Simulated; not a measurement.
# Charge transition levels of the I on the Te site in CdTe, term by term

Method: DFT PBE, scalar-relativistic, plane waves, PAW. Run with 420 eV cutoff, 2×2×2 k-mesh, shifted by half a step, Gaussian smearing of 0.01 eV, collinear spin in charge 0 alone.

Host crystal, relaxed:

```
Cd Te
1.0
     0.00000    3.30963    3.30963
     3.30963    0.00000    3.30963
     3.30963    3.30963    0.00000
Cd Te
1 1
Direct
  0.00000 0.00000 0.00000
  0.25000 0.25000 0.25000
```

The I on the Te site was set at (0.250, 0.250, 0.250) of the host cell, in a supercell of 32 sites (1160 Å³), relaxed at fixed cell in each charge q, from a start with the atoms near it displaced at random. The host's Kohn–Sham gap is 0.58 eV and its static dielectric constant 12.6 (mean). For each charge: the supercell's free energy over the neutral one with q electrons exchanged at the valence band top, F(q) − F(0) + qE_v; the image-charge term; and the term that aligns the potential far from the defect with the host's.

Spin-orbit coupling is left out, which matters for the bands and energies of heavy elements.

```tsv
q	F(q) − F(0) + qE_v (eV)	image charge (eV)	alignment (eV)
+1	-1.785	0.157	-0.028
0	0.000	0.000	0.000
-1	1.788	0.157	-0.124
```

**Question.** Add the terms and find the levels between neighbouring charges, ε(q/q′) = [A(q′) − A(q)]/(q − q′), with and without the two corrections.

**Answer.** A(q): -1.656 eV for +1, 0.000 eV for 0, 1.822 eV for -1.
```json
{"level": "(+1/0)", "corrected (eV over E_v)": "1.66", "uncorrected (eV)": "1.79"}
{"level": "(0/-1)", "corrected (eV over E_v)": "1.82", "uncorrected (eV)": "1.79"}
```

As a check, a point charge in a simple cubic cell of this volume has q²αe²/(2εL) = 0.154 q² eV (e² = 14.40 eV Å, α = 2.837, L = 10.51 Å); the shape of the real cell can change it somewhat. The term grows as q², so it pushes donor levels down and acceptor levels up. The program doubts the alignment for q = +1, -1, so levels beside it are uncertain by about that term.

**Question.** Which of these charges is lowest with the Fermi level at the valence band top, at mid-gap and at the conduction band bottom?

**Answer.** The line A(q) + qE_F that lies lowest gives the charge: +1 at E_F = 0.00 eV, +1 at E_F = 0.29 eV, +1 at E_F = 0.58 eV. (+1/0) and (0/-1) fall outside this Kohn–Sham gap, so the change of charge isn't reached within it; the real gap is usually wider and may hold a localised level, while a level that comes from a carrier in the host's bands only marks the band edge and moves with it. In charge 0 the extra carrier may sit in the host's bands, sampled away from their edge; a term of -1.06 eV would put the level beside it at that edge (it also undoes corrections that don't apply to a spread carrier) and isn't included above. In charge -1 the extra carrier may sit in the host's bands, sampled away from their edge; a term of -2.28 eV would put the level beside it at that edge (it also undoes corrections that don't apply to a spread carrier) and isn't included above. Charges beyond those computed could lie lower near the band edges.

**Question.** The neutral defect forms at 1.11 eV with atoms taken from and returned to the elements. What are the formation energies at those three Fermi levels, and what share of sites would hold the defect at 1200 K with E_F at mid-gap, if the host still stood at that temperature?

**Answer.** E_f = E_f(0) + A(q) + qE_F = -0.55, -0.26, 0.04 eV. With E_f this low the dilute formula fails: the defect would form in large numbers and pin the Fermi level, or these chemical potentials lie outside the host's range of stability. Both elements stand at their elemental potentials, a limit that the host or competing compounds often put out of reach. The small cell and the narrow Kohn–Sham gap leave errors of tenths of an eV or more.

Time and hardware: 7 of the runs behind this (inputs of 2 to 32 atoms) took 10 s to 17 min of wall time each (median 13 s), on 1 to 4 threads of Arm Neoverse V2 or Intel Xeon 6975P-C (Granite Rapids), where recorded. For example: PBE single point, 12 s on 4 threads; PBE relaxation (3 runs), 4.3 to 17 min each on 4 threads. Launch command of the longest: `dft run input.yaml --threads 4 --pin off --max-ram 10240MiB --backend cpu --events-out ev --progress --plain --runs-dir out`. The times give a sense of scale, and aren't a controlled comparison. Some machines were shared, and the program was a development build.
